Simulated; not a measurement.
Single sheet of P:

```yaml
crystal:
  lattice:
    - [3.29619, 0.00000, 0.00000]
    - [0.00000, 4.43916, 0.00000]
    - [0.00000, 0.00000, 30.33671]
  periodic: [true, true, false]
  atoms:
    - { symbol: P, position: [0.50000, 0.91750, 0.46501] }
    - { symbol: P, position: [0.00000, 0.58250, 0.46501] }
    - { symbol: P, position: [0.50000, 0.08250, 0.53499] }
    - { symbol: P, position: [0.00000, 0.41750, 0.53499] }
```

Level of theory: DFT PBE+D3(BJ), scalar-relativistic, plane waves, PAW. Cutoff 420 eV; k points 10×8×1 on the computed 8-atom cell (Γ-centred); Gaussian smearing, width 0.02 eV; no spin polarisation. The sheet is isolated along c (Coulomb cut-off).

Two copies are stacked at this cell; shifts count in fractions of a and b, turns are about the origin, and heights relax. Binding counts from two free sheets, negative where bound; one atom of each layer keeps its place in the plane.

Task: What binding, spacing and gap does each stacking have?

Result:
| stacking | binding (meV/Å²) | centre to centre (Å) | between outer atoms (Å) | gap (mesh and path) |
| --- | --- | --- | --- | --- |
| Upper layer shifted by (0, 0) | -25.0 | 5.45 | 3.32 | 0.20 eV |
| Upper layer shifted by (0.5, 0.5) | -19.0 | 5.70 | 3.54 | 0.12 eV |
| Upper layer shifted by (0.5, 0) | -33.3 | 5.11 | 2.98 | 0.26 eV |
| Upper layer shifted by (0, 0.5) | -27.1 | 5.28 | 3.12 | 0.15 eV |

Gaps are read on the k points sampled, so a band crossing between them can be missed.

Wall-clock times, where recorded: PBE+D3(BJ) cell relaxation (2 runs, 4 atoms), 76 s to 1.7 min each; PBE+D3(BJ) relaxation (4 runs, 8 atoms), 2.6 to 8.2 min each. They ran on one thread of Intel Xeon 6975P-C (Granite Rapids) or Intel Xeon Platinum 8488C (Sapphire Rapids). This isn't a like-for-like benchmark. The hosts were shared, so the times are rough. The program was a development build.
